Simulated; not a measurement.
# MgTe: a closer look at a trial structure, part 3 of 3

The task, for MgTe: get the carriers' masses and see how the gap depends on the functional.

unnamed code; DFT PBE, scalar-relativistic, plane waves, PAW.

## 9. The same geometry with HSE06

Contents of input.yaml:

```yaml
crystal:
  lattice:
    - [4.2344267997, 0.0, 0.0]
    - [-2.1172133998, 3.667121179, 0.0]
    - [0.0, 0.0, 6.8784702995]
  atoms:
    - { symbol: Mg, position: [0.0, 0.0, 0.5] }
    - { symbol: Mg, position: [0.0, 0.0, 0.0] }
    - { symbol: Te, position: [0.3333333333, 0.6666666667, 0.25] }
    - { symbol: Te, position: [0.6666666667, 0.3333333333, 0.75] }
basis:
  ecutwfc: 420
kpoints:
  mp_grid: { grid: [6, 6, 4] }
  band_path:
    path:
      - [[0.0, 0.0, 0.0], [0.5, 0.0, 0.0], [0.33333333, 0.33333333, 0.0], [0.0, 0.0, 0.0], [0.0, 0.0, 0.5], [0.5, 0.0, 0.5], [0.33333333, 0.33333333, 0.5], [0.0, 0.0, 0.5]]
      - [[0.5, 0.0, 0.5], [0.5, 0.0, 0.0]]
      - [[0.33333333, 0.33333333, 0.5], [0.33333333, 0.33333333, 0.0]]
    npoints: 4
hamiltonian:
  xc: hse06
scf:
  occupations: { method: gaussian, width: 0.02 }
output:
  forces: true
  stress: true
  eigenvalues: true
  populations: true
  dos: { projected: true, de: 0.02 }
  bader: false
  write_density: true
  write_potential: true
  elf: true
  volumetric_format: npy
```

The run is started by

```console
> dft run input.yaml --threads 1 --pin off --max-ram 2560MiB --backend cpu --events-out ev --progress --plain --runs-dir out
```

The log of the run:

```text
Warning: output.stress: scf.convergence.dr2_threshold = 1e-7 eV (the SCF's general default) is looser than the 4e-10 eV advised for a printed stress (1e-10 eV for each atom of the cell: 4). What an SCF threshold leaves in a stress goes as its square root, and in the free energy as the threshold itself, and one threshold admits the most on a small cell: of the crystals measured, under no hybrid functional and no lock of the moments, on runs that ended without the residual-converged pass, on stresses that held no estimate of that error, the worst erred by over 100 MPa in a component at 1e-7 eV an atom and by under 5 at 1e-10. Set scf.convergence.dr2_threshold to 4e-10 eV or tighter. The threshold is an SCF's pass mark: one that does not reach it within its budget of iterations ends unconverged, or closes short of it on a stop that the run arms, and scf.convergence.dr2_threshold's page says what that costs each kind of run
Warning: output.stress: scf.exx.energy_threshold = 1e-6 eV is looser than the 4e-8 eV advised for a stress under a hybrid functional (1e-8 eV for each atom of the cell: 4). Every SCF of the exchange loop can meet its threshold on dr2 while the loop round them stops early: no threshold on dr2 bounds what that leaves in the stress. Set scf.exx.energy_threshold to 4e-8 eV or tighter. The threshold is the loop's pass mark: a loop that does not reach it within its budget of cycles ends unconverged, and scf.exx.energy_threshold's page has the law
Warning: RAYON_NUM_THREADS=1 ignored (pool sized by the plan → 1); use --threads N
Engine: dft, x86_64-unknown-linux-gnu
Pseudopotentials: kind: paw
Pseudopotential: Mg, paw, valence charge 10, recommended cutoff 420 eV (normal), Mg.paw
Pseudopotential: Te, paw, valence charge 16, recommended cutoff 420 eV (normal), Te.paw
Functional definition: HSE06
  parameter a = 0.25
  parameter omega = 0.11/bohr
  exchange = pbe_x - a*pbe_x_sr(omega) + a*exact_x_sr(omega)
  correlation = pbe_c
Crystal: 4 atoms, lattice volume = 106.810 Å³
Basis set: ecut = 420 eV, 2093 PW (Γ), exchange–correlation on 60×60×96 points (8 copies of the dense FFT grid, shifted against one another)
Bands: 32, of which v1, the nominal top of the filled ones, is band 26 counted from 1 (25 counted from 0)
Symmetry: 24 space group operations
Space group: P63/mmc (ITA 194), of the structure as read, at distance tolerance 4.7e-5 Å
k-points: 21 of 144
Non-local potential: Mg, projectors of the file, l = 0: 3, l = 1: 2, l = 2: 1
Non-local potential: Te, projectors of the file, l = 0: 2, l = 1: 2, l = 2: 2, l = 3: 2
PAW form: soft (Blöchl's): semilocal exchange-correlation on the pseudo side does not see the compensation charge
PAW frozen core: Mg, regenerated for the run's functional, and the local potential with it (the file was generated under x = pbe(κ = 0.804, μ = 0.2195149727645171), c = pbe(β = 0.06672455060314922))
PAW frozen core: Te, regenerated for the run's functional, and the local potential with it (the file was generated under x = pbe(κ = 0.804, μ = 0.2195149727645171), c = pbe(β = 0.06672455060314922))
PAW one-centre angular grid: Mg, 110 points (default); XC on 96 Gauss nodes
PAW one-centre angular grid: Te, 590 points (default); XC on 64 Gauss nodes
Initial density: superposition of atomic densities (neutral atoms: chi_scale 0, normalization atom), corrected by the library's trained network
Initial wavefunctions: pseudopotential atomic-orbital guess
Functional: x = pbe(κ = 0.804, μ = 0.2195149727645171), c = pbe(β = 0.06672455060314922), warm-up for x = pbe(κ = 0.804, μ = 0.2195149727645171) + 0.25 (exact − pbe) at short range (hse, ω = 0.20786987370883472 Å⁻¹), c = pbe(β = 0.06672455060314922); HSE06 as pw.x's `hse` composes it (authors' and Libxc's form: `xc: wpbeh`)
SCF iter   1: F=—  HF=-17810.849634 eV  |F-HF|=—  |Δ(HF+E_count)|=         —  Δρ=1.09e-3  dr2=1.56e-3  ethr=1.77e-3  ⟨swp⟩=10.4  Hψ=2933  notcnv=0
preconditioner: auto → none  [insulator: Δε(μ)=0.815 eV  Ē_g=8.725 eV  σ=0.020 eV  W_gap=1.00  n_scr=22 (ndim 8)  ℏωp=14.4 eV  f_vac=0.003  D(μ)=0.00/eV (n_scr^D=0)]
iter 2 solved again at ethr=2.75e-7 eV; its pass at ethr=3.00e-6 eV (dr2=1.43e-4 eV) is discarded
SCF iter   2: F=—  HF=-17810.850260 eV  |F-HF|=—  |Δ(HF+E_count)|=   6.26e-4  Δρ=4.57e-4  dr2=1.43e-4  ethr=2.75e-7  ⟨swp⟩=2.6  Hψ=3383  notcnv=0  defer=9
SCF iter   3: F=-17810.850453 eV  HF=-17810.850428 eV  |F-HF|=2.42e-5  |Δ(HF+E_count)|=   1.68e-4  Δρ=1.59e-4  dr2=1.66e-5  ethr=2.74e-7  ⟨swp⟩=3.3  Hψ=1412  notcnv=0  defer=4
SCF 1 stopped early in 3 iterations: F = -17810.850453 eV  dr2 = 1.66e-5
Initial density: handed on by an earlier stage of this run
Initial wavefunctions: those handed on with the density
Functional: x = pbe(κ = 0.804, μ = 0.2195149727645171) + 0.25 (exact − pbe) at short range (hse, ω = 0.20786987370883472 Å⁻¹), c = pbe(β = 0.06672455060314922); HSE06 as pw.x's `hse` composes it (authors' and Libxc's form: `xc: wpbeh`)
Exchange kernel: α = 0.2500, screened, ω = 0.2079 Å⁻¹, Wigner–Seitz truncation, v(0) = 1046.8638 eV·Å³, q-mesh 6×6×4, nearest image of the exchange supercell L = 25.41 Å, pair-density grid 20×20×30, without the augmentation charges, whose exchange is taken in its separable form by FFT convolution over the k-point mesh (sized by the pseudopotential files, 25×25×48 at the most), smooth part of the exact exchange by density-matrix convolution
Frozen-core exchange: fock
SCF iter   1: F=—  HF=-17820.753567 eV  |F-HF|=—  |Δ(HF+E_count)|=         —  Δρ=3.56e-3  dr2=1.02e-2  ethr=3.19e-7  ⟨swp⟩=8.0  Hψ=3296  notcnv=0
preconditioner: auto → none  [insulator: Δε(μ)=1.479 eV  Ē_g=9.931 eV  σ=0.020 eV  W_gap=1.00  n_scr=22 (ndim 8)  ℏωp=14.4 eV  f_vac=0.004  D(μ)=0.00/eV (n_scr^D=0)]
SCF iter   2: F=—  HF=-17820.748782 eV  |F-HF|=—  |Δ(HF+E_count)|=   4.79e-3  Δρ=1.36e-3  dr2=1.75e-3  ethr=3.19e-7  ⟨swp⟩=4.2  Hψ=2228  notcnv=0
SCF iter   3: F=—  HF=-17820.755448 eV  |F-HF|=—  |Δ(HF+E_count)|=   6.67e-3  Δρ=6.53e-4  dr2=3.83e-4  ethr=3.19e-7  ⟨swp⟩=4.1  Hψ=2184  notcnv=0
SCF iter   4: F=—  HF=-17820.755345 eV  |F-HF|=—  |Δ(HF+E_count)|=   1.03e-4  Δρ=1.33e-4  dr2=1.94e-5  ethr=3.19e-7  ⟨swp⟩=3.0  Hψ=1539  notcnv=0
SCF iter   5: F=-17820.755425 eV  HF=-17820.755425 eV  |F-HF|=1.92e-7  |Δ(HF+E_count)|=   7.97e-5  Δρ=4.16e-5  dr2=2.26e-6  ethr=2.01e-8  ⟨swp⟩=4.1  Hψ=1571  notcnv=0
SCF 2 stopped early in 5 iterations: F = -17820.755425 eV  dr2 = 2.26e-6
hybrid outer 1: dexx = +7.745e-3 eV, tail = 1.42e-4 eV
Exchange kernel: α = 0.2500, screened, ω = 0.2079 Å⁻¹, Wigner–Seitz truncation, v(0) = 1046.8638 eV·Å³, q-mesh 6×6×4, nearest image of the exchange supercell L = 25.41 Å, pair-density grid 20×20×30, without the augmentation charges, whose exchange is taken in its separable form by FFT convolution over the k-point mesh (sized by the pseudopotential files, 25×25×48 at the most), smooth part of the exact exchange by density-matrix convolution
Frozen-core exchange: fock
SCF iter   1: F=—  HF=-17820.755459 eV  |F-HF|=—  |Δ(HF+E_count)|=         —  Δρ=3.44e-5  dr2=1.73e-6  ethr=1.37e-6  ⟨swp⟩=3.6  Hψ=1424  notcnv=0
preconditioner: auto → none  [insulator: Δε(μ)=1.480 eV  Ē_g=9.924 eV  σ=0.020 eV  W_gap=1.00  n_scr=22 (ndim 8)  ℏωp=14.4 eV  f_vac=0.004  D(μ)=0.00/eV (n_scr^D=0)]
SCF iter   2: F=—  HF=-17820.755458 eV  |F-HF|=—  |Δ(HF+E_count)|=   5.46e-7  Δρ=1.35e-5  dr2=1.93e-7  ethr=3.23e-9  ⟨swp⟩=4.0  Hψ=1875  notcnv=0
SCF iter   3: F=—  HF=-17820.755458 eV  |F-HF|=—  |Δ(HF+E_count)|=   3.46e-8  Δρ=2.81e-6  dr2=3.37e-8  ethr=2.76e-10  ⟨swp⟩=3.3  Hψ=1504  notcnv=0  defer=1
SCF iter   4: F=-17820.755458 eV  HF=-17820.755458 eV  |F-HF|=8.00e-9  |Δ(HF+E_count)|=   2.29e-7  Δρ=2.76e-6  dr2=8.96e-9  ethr=9.52e-12  ⟨swp⟩=4.4  Hψ=2420  notcnv=0
SCF 3 converged in 4 iterations: F = -17820.755458 eV  dr2 = 8.96e-9
  Residual-converged pass: ⟨swp⟩=2.2  Hψ=984  notcnv=0  max |occ|·‖R‖ = 2.3e-6 eV (tolerance 2.4e-6 eV)  dr2=8.95e-9  dr2_onsite=2.13e-9  max |Δocc| = 0.0e0
hybrid outer 2: dexx = +2.893e-7 eV, tail = 5.17e-8 eV, Δε = 4.19e-3 eV (about 2.31e-4 eV left of the loop's levels)
NSCF: frozen V_eff on 39 k-points
hybrid SCF converged: 2 outer / 9 inner (+3 warm-up), last move |dexx| = 2.89e-7 eV, tail = 5.17e-8 eV
Stability not checked: this state was not tested for a lower state beside it, because the functional holds exact exchange (a hybrid, or Hartree-Fock), whose exchange loop this test does not read (fock_operator; see scf.lower_state_search)
Free energy (F): -17820.755458 eV
Frozen-core exchange: fock
Harris-Foulkes:  -17820.755458 eV  (|F-HF|=8.00e-9)
Internal energy: -17820.755458 eV  (E = F + TS)
E sigma→0 (E₀):  -17820.755458 eV
Fermi energy:    7.825080 eV
--- Per-component energies (eV) ---
  E_band       = -1348.079992
  E_kinetic    = 513.595287
  E_local      = -5643.506514  (includes V_loc(G=0)·N_el)
  E_nonlocal   = -433.125522
  E_hartree    = 2729.108209
  E_xc         = -248.762125
  E_vxc        = -229.483879  (∫ρ·V_xc dr)
  E_exx        = -193.176994  (= α·E_x^exact, valence–valence)
  E_paw        = -9786.994341  (= ΣΔE_a)
  E_vpaw       = -627.420674  (= ΣTr[D̂ρ^β])
  E_aug_tail   = -0.000396  (compensation charges beyond the density's cutoff)
  E_ewald      = -4757.461882
  E_core_change = -0.431181  (= ΣΔE_core)
  E_smearing   = -0.000000  (= −TS)
  E_closure    = -0.000000  (closes the sum)
  Σ components = -17820.755458   (vs F -17820.755458, Δ=0.00e0)
--- Forces (eV/Å), atoms counted from 1 ---
  atom   1  Mg    -0.00000000     0.00000000     0.00000000
  atom   2  Mg     0.00000000     0.00000000     0.00000000
  atom   3  Te     0.00000000     0.00000000     0.00000000
  atom   4  Te     0.00000000    -0.00000000     0.00000000
  max |Σ_I F_I| component: 7.23e-20 eV/Å
--- Stress (GPa, compression-positive) ---
       -1.149229      -0.000000       0.000000
        0.000000      -1.149229       0.000000
        0.000000       0.000000      -1.038463
  P = ⅓ Tr σ = -1.1123 GPa (-11.123 kbar)
--- Band table (eV; the first three rows and the last of 21) ---
  k-point 0: bands = ["-74.2368", "-74.2364", "-39.1332", "-39.1315", "-39.1315", "-39.1307", "-39.1307", "-39.1261", "-31.0100", "-31.0100", "-31.0081", "-31.0081", "-31.0067", "-31.0067", "-31.0067", "-31.0067", "-31.0015", "-31.0007", "-5.4371", "-4.1797", "1.8283", "6.4416", "6.4416", "6.8905", "6.8905", "7.0855", "9.6825", "10.7484", "13.0267", "13.2418", "13.2418", "14.3085"]
  k-point 1: bands = ["-74.2367", "-74.2365", "-39.1321", "-39.1314", "-39.1314", "-39.1308", "-39.1308", "-39.1271", "-31.0097", "-31.0097", "-31.0085", "-31.0085", "-31.0066", "-31.0066", "-31.0066", "-31.0066", "-31.0014", "-31.0008", "-5.2944", "-4.4232", "2.4248", "5.8317", "6.5105", "6.5105", "6.8297", "6.8297", "10.3512", "10.7908", "12.9528", "12.9528", "13.3928", "13.3928"]
  k-point 2: bands = ["-74.2366", "-74.2366", "-39.1311", "-39.1311", "-39.1311", "-39.1311", "-39.1296", "-39.1296", "-31.0091", "-31.0091", "-31.0091", "-31.0091", "-31.0066", "-31.0066", "-31.0066", "-31.0066", "-31.0011", "-31.0011", "-4.9053", "-4.9053", "3.9281", "3.9281", "6.6740", "6.6740", "6.6740", "6.6740", "10.7781", "10.7781", "12.8843", "12.8843", "12.8843", "12.8843"]
  k-point 20: bands = ["-74.2365", "-74.2365", "-39.1319", "-39.1319", "-39.1318", "-39.1318", "-39.1296", "-39.1296", "-31.0096", "-31.0096", "-31.0095", "-31.0095", "-31.0056", "-31.0056", "-31.0053", "-31.0053", "-30.9999", "-30.9999", "-3.8801", "-3.8801", "2.8752", "2.8752", "3.2055", "3.2055", "6.3314", "6.3314", "11.2516", "11.2516", "11.2671", "11.2671", "14.4478", "14.4478"]
--- Löwdin populations: 4 sites ---
  site symbol       q [e]
     0     Mg      8.6232
     1     Mg      8.6232
     2     Te     17.1918
     3     Te     17.1918
  spilling = 0.007115 (of n_electrons = 52.000000)
```

It took 13 min on 1 thread of Intel Xeon 6975P-C (Granite Rapids), shared host; peak memory 2.4 GiB.

Per atom:

```
atom  Löwdin electrons
 Mg1              8.62
 Mg2              8.62
 Te3             17.19
 Te4             17.19
```

The Löwdin counts miss 0.37 of the 52 electrons, which the atomic orbitals do not span, so they are no charges.

From bands.tsv, the levels nearest the gap at the path's corners, in eV from the valence-band top:

| point | band 23 | band 24 | band 25 | band 26 | band 27 | band 28 | band 29 | band 30 |
| --- | --- | --- | --- | --- | --- | --- | --- | --- |
| Γ | -0.64 | -0.20 | -0.20 | 0.00 | 2.60 | 3.66 | 5.94 | 6.16 |
| M | -3.11 | -2.05 | -1.96 | -0.64 | 2.95 | 3.08 | 4.01 | 5.20 |
| K | -3.00 | -3.00 | -2.32 | -2.32 | 1.48 | 6.57 | 6.96 | 6.96 |
| Γ | -0.64 | -0.20 | -0.20 | 0.00 | 2.60 | 3.66 | 5.94 | 6.16 |
| A | -0.41 | -0.41 | -0.41 | -0.41 | 3.69 | 3.69 | 5.80 | 5.80 |
| L | -1.58 | -1.58 | -1.46 | -1.46 | 2.80 | 2.80 | 4.36 | 4.36 |
| H | -3.88 | -3.88 | -0.75 | -0.75 | 4.17 | 4.17 | 4.18 | 4.18 |
| A | -0.41 | -0.41 | -0.41 | -0.41 | 3.69 | 3.69 | 5.80 | 5.80 |
| L | -1.58 | -1.58 | -1.46 | -1.46 | 2.80 | 2.80 | 4.36 | 4.36 |
| M | -3.11 | -2.05 | -1.96 | -0.64 | 2.95 | 3.08 | 4.01 | 5.20 |
| H | -3.88 | -3.88 | -0.75 | -0.75 | 4.17 | 4.17 | 4.18 | 4.18 |
| K | -3.00 | -3.00 | -2.32 | -2.32 | 1.48 | 6.57 | 6.96 | 6.96 |

Highest filled and lowest empty level along the path:

```
distance (1/Å)  highest filled (eV)  lowest empty (eV)
          0.00                 0.00               2.60
          0.86                -0.64               2.95
          1.35                -2.32               1.48
          2.34                 0.00               2.60
          2.80                -0.41               3.69
          3.65                -1.46               2.80
          4.15                -0.75               4.17
          5.14                -0.41               3.69
          5.48                -0.72               2.71
          5.82                -1.43               2.30
```

Counts of states by energy window (eV from the valence-band top), total and by projection:

```
from  to  total  Mg 3s  Te 5p
  -5  -4   2.43   0.52   1.81
  -4  -3   1.87   0.19   1.56
  -3  -2   2.21   0.07   2.01
  -2  -1   3.50   0.08   3.27
  -1   0   1.98   0.01   1.90
   0   1   0.00   0.00   0.00
   1   2   0.02   0.01   0.00
   2   3   0.76   0.50   0.11
   3   4   2.01   0.91   0.34
   4   5   1.92   0.38   0.21
```

The solved bands begin to run out at 5.7 eV, so nothing above is shown.

Below -5 eV lie 40 or so more states.

Density in a lattice plane of the grid's cell (edges 4.23 and 6.88 Å, at 0.000 of the third edge), which holds Mg.

Ten even steps from '0' (0.07 e/Å³) to '9' (31.47 e/Å³):
```
42000000000002
00000000000000
00000000000000
00000000000000
00000000000000
00000000000000
00000000000000
00000000000000
42000000000002
94000000000004
42000000000002
00000000000000
00000000000000
00000000000000
00000000000000
00000000000000
00000000000000
00000000000000
42000000000002
95000000000005
```
Columns run along the first of these edges and rows up along the second, over one cell in 14 and 20 even steps from the bottom left corner. Atoms in the plane (fractional): Mg at (0.00, 0.50), Mg at (0.00, 0.00).

ELF in the same plane.

Ten even steps from ' ' (0.03) to '@' (0.69):
```
++++::  ..----------..  ::++
--::  ..++##########++..  ::
    ..++%%@@@@@@@@@@%%++..  
..::==##@@@@@@@@@@@@@@##==::
..::==##@@@@@@%%@@@@@@##==::
....--##@@@@@@@@@@@@@@##--..
    ..++%%@@@@@@@@@@%%++..  
--..  ..++##########++..  ..
++++--  ..----------..  --++
::====    ..........    ====
++++--  ..----------..  --++
--..  ..++##########++..  ..
    ..++%%@@@@@@@@@@%%++..  
....--##@@@@@@@@@@@@@@##--..
..::==##@@@@@@%%@@@@@@##==::
..::==##@@@@@@@@@@@@@@##==::
    ..++%%@@@@@@@@@@%%++..  
--::  ..++##########++..  ::
++++::  ..----------..  ::++
::====    ..........    ====
```
Columns run along the first of these edges and rows up along the second, over one cell in 14 and 20 even steps from the bottom left corner. Atoms in the plane (fractional): Mg at (0.00, 0.50), Mg at (0.00, 0.00).

Both are smooth fields of the valence electrons: close to the nuclei they are not physical.

The highest ELF values outside the cores: 0.81 on the Te–Mg line, 1.4 Å from Te.

## 10. The levels side by side

```
 level  gap (eV)  gap less that of HSE06 (eV)  pressure (GPa)  CPU time  against the first
   PBE      0.83                        -0.64             0.0      30 s                × 1
r2SCAN      1.38                        -0.10            -0.7      44 s              × 1.5
 HSE06      1.48                        +0.00            -1.1    13 min               × 27
```

All at the geometry relaxed with the first. 

## 11. What came out

This closing draws on all 3 parts.

```
                                              quantity                                         value
                                     gap over the zone                             0.83 eV, indirect
         valence top, conduction bottom (fractional k)  (0.000, 0.000, 0.000), (0.333, 0.333, 0.000)
                                           hole masses  0.10 to 2.16 m0 along the directions sampled
                                       electron masses  0.23 to 0.32 m0 along the directions sampled
                                          gap (r2SCAN)                 1.38 eV, indirect on the path
                                Bader charges (r2SCAN)                          Mg +1.65, Te -1.65 e
                            gap over the zone (r2SCAN)                             1.38 eV, indirect
valence top, conduction bottom (fractional k) (r2SCAN)  (0.000, 0.000, 0.000), (0.333, 0.333, 0.000)
                                  hole masses (r2SCAN)  0.12 to 2.02 m0 along the directions sampled
                              electron masses (r2SCAN)  0.23 to 0.34 m0 along the directions sampled
                                           gap (HSE06)                 1.48 eV, indirect on the path
```

**Reading.** Electron masses come out at 0.23 to 0.32 and hole masses at 0.10 to 2.16 m0. These cover the sampled directions only. The gap runs from 0.83 eV with PBE to 1.48 eV with HSE06. Exact exchange in HSE06 widens it by 0.64 eV. At this fixed cell HSE06 gives -1.1 GPa, so it would relax to a smaller volume. HSE06 cost 27 times the CPU time of PBE on a shared host. Spin-orbit coupling is left out, which matters for the bands of Te.
